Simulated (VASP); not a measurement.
Runs of VASP 6.6.1 on LaS. All rows change the cell; the cell of one of them follows. The structure is cubic, space group Fm-3m (No. 225). Conventional cell: a = 5.734 Å, b = 5.734 Å, c = 5.734 Å, α = 90.00°, β = 90.00°, γ = 90.00°. La (site symmetry m-3m) is surrounded by 6 S at 2.87 Å. Around S (site symmetry m-3m) lie 6 La at 2.87 Å. 

```tsv
cell	gap on the mesh (eV)	pressure (GPa)
volume scaled by 0.94	none	7.1
volume scaled by 1.06	none	-3.3
volume scaled by 1.04	none	-2.0
volume scaled by 0.96	none	(a)
```

Alike in all rows: task single point; level PBE; potentials or basis VASP PAW PBE potentials, release 64 (La, S); no spin polarisation; k mesh 8 × 8 × 8; cutoff (eV) 520; smearing fermi-dirac 0.05 eV.

Problem. Fill in the values left out.

Solution. (a) 4.9.

A k mesh can miss the band edges, and the runs leave out spin-orbit coupling on La.

A gap of «none» marks a metal or a gap under the smearing width.

Time and hardware: 4 timed runs behind this (PBE single point; inputs of 2 atoms) took 12 to 26 s of wall time each, on one MPI rank of Intel Xeon 6975P-C (Granite Rapids). Launch command: `mpirun -np 1 vasp_std > vasp.out`. The hosts were shared with other jobs.
